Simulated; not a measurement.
InP: the effect of functional

The system is InP.

```
CELL_PARAMETERS angstrom
0.00000 2.73141 2.73141
2.73141 0.00000 2.73141
2.73141 2.73141 0.00000
ATOMIC_POSITIONS crystal
In 0.00000 0.00000 0.00000
P 0.50000 0.50000 0.50000
```

Measurements of this composition are mostly on another form, of space group No. 216.

The cell isn't the ideal one: volume scaled by 0.96.

Alike in all runs:

| Property | Result |
| --- | --- |
| Program | unnamed code |
| Task | single point |
| Potentials or basis | all-electron LAPW, scalar-relativistic |
| Basis error allowed | 0.001 eV/atom |
| k mesh | 8 × 8 × 8 |
| Occupations | fermi-dirac, width 0.05 eV |
| Spin | no spin polarisation |

```tsv
functional	cutoff	pressure (GPa)
LDA	203 eV (chosen from the basis error)	?
PBEsol	202 eV (chosen from the basis error)	-0.3
r2SCAN	202 eV (chosen from the basis error)	1.4
```

Problem. What does the run with functional LDA give?

Solution. Pressure -2.2 GPa.

Runs at the PBE level aren't shown here.

Wall-clock times with 2 atoms in the input: PBEsol single point, 9.1 s; LDA single point, 9.5 s; r2SCAN single point, 13 s. They ran on one thread of AMD EPYC 7R43 (Zen 3). This isn't a like-for-like benchmark. The hosts were shared, and the program was a development build.
